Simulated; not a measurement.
## BaS$_{2}$: the gap against volume

BaS$_{2}$, C2/c, a = 9.313 Å, b = 4.808 Å, c = 9.092 Å, β = 118.0°. The structure is a COD entry; whether it is the stable form wasn't checked. The program: PBE, PAW, 420 eV, Γ-centred 8×8×4 mesh on 6 atoms, Gaussian smearing 0.02 eV; no spin polarisation. Shape and atoms are relaxed at each volume; x = ln(V/V0) with V0 = 29.961 Å³/atom. The gap is read at the mesh points alone.

```tsv
x	gap y (eV)
-0.1278	1.468
-0.0943	1.484
-0.0619	1.504
-0.0305	1.527
0.0000	1.550
0.0296	1.574
0.0583	1.597
0.0953	?
```

Q: Fit a straight line to the other rows, give the volume deformation potential of the gap and its pressure coefficient, and predict the missing gap. B0 = 34.3 GPa.

A: Means x = -0.03237, y = 1.5291; Σ(Δx)² = 0.02693, ΣΔxΔy = 0.01898; the slope is their ratio. y = 1.5520 + 0.70474 x. The slope is the deformation potential a = dE_g/d ln V = 0.70 eV, and dE_g/dP = −a/B0 = -20.5 meV/GPa. With a term in x² added, the coefficient of x becomes 0.7767, 10 % more, which shows how far this figure hangs on the form. At x = 0.0953 the fit asked for gives 1.619 eV. The run gave 1.628 eV, so the fit is 0.009 eV too low, 5.6 % of the span of the series, against an rms of 0.004 eV on the fitted rows. The row lies outside the fitted range. With a term in x² added, a fit to the same known rows predicts 1.633 eV, a smaller miss on the other side.

Spin-orbit coupling is left out, which matters for the bands of heavy elements. Semilocal functionals give gaps under the measured ones; changes of the gap mostly carry over better.

Cost: 8 runs of about 13 core-minutes in all, on Arm Neoverse V1 (shared hosts).